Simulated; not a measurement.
Crystal: CaNiN.

```
Ni Ca N
1.0
     3.58090    0.00000    0.00000
     0.00000    3.58090    0.00000
     0.00000    0.00000    7.00960
Ni Ca N
2 2 2
Direct
  0.50000 0.50000 0.50000
  0.50000 0.50000 0.00000
  0.00000 0.00000 0.75000
  0.00000 0.00000 0.25000
  0.50000 0.00000 0.50000
  0.00000 0.50000 0.00000
```

| Item | Value |
| --- | --- |
| Program | unnamed code |
| Task | single point |
| Functional | PBE |
| Potentials or basis | built-in PAW |
| Cutoff | 420 eV (not typed: the program's choice for these potentials) |
| k mesh | 8 × 8 × 4 |
| Occupations | fermi-dirac, width 0.05 eV |
| Spin | collinear spin, ferromagnetic start |
| Starting moments | [1.0, 1.0, 0.0, 0.0, 0.0, 0.0] μB |

On this cell: pressure -1.0 GPa; largest force under 0.003 eV/Å; net moment 0.24 μB per cell; site moments Ni +0.08; Ca +0.00; N +0.03 μB; band gap on the k mesh none (metal or under the smearing width).

The same run follows on a disturbed copy (atoms moved at random, drawn with an rms of 0.05 Å):

```
CELL_PARAMETERS angstrom
3.58090 0.00000 0.00000
0.00000 3.58090 0.00000
0.00000 0.00000 7.00960
ATOMIC_POSITIONS crystal
Ni 0.49909 0.50498 0.50508
Ni 0.49430 0.50538 0.00771
Ca 0.00788 0.01061 0.75445
Ca 0.01070 0.01631 0.25387
N 0.49278 0.00144 0.49642
N 0.99955 0.48485 0.99705
```

Question: What does the disturbed cell give?

Answer: The energy (extrapolated to zero smearing) moves by +15.3 meV/atom; pressure -0.7 GPa; largest force 1.069 eV/Å; net moment 0.23 μB per cell; site moments Ni +0.07, +0.09; Ca +0.00; N +0.02, +0.03 μB; band gap on the k mesh none (metal or under the smearing width).

Forces on the atoms (eV/Å):
```
Ni  -0.051 -0.253 -0.358
Ni   0.607 -0.367 -0.468
Ca  -0.172 -0.245 -0.166
Ca  -0.263 -0.264 -0.100
N    0.344  0.338  0.541
N   -0.465  0.790  0.550
```

Stress tensor (GPa, compression positive):
```
-1.54  0.05  0.20
 0.05 -1.71 -0.05
 0.20 -0.05  1.12
```

Of two timed runs behind this (PBE single point; inputs of 6 atoms), the shorter took 23 s of wall time and the longer 2.6 min, on 2 threads of Intel Xeon at 2.7 GHz. Launch command: `dft run input.yaml --threads 2 --pin off --max-ram 5120MiB --backend cpu --events-out ev --progress --plain --runs-dir out`. The hosts were shared, and the program was a development build.
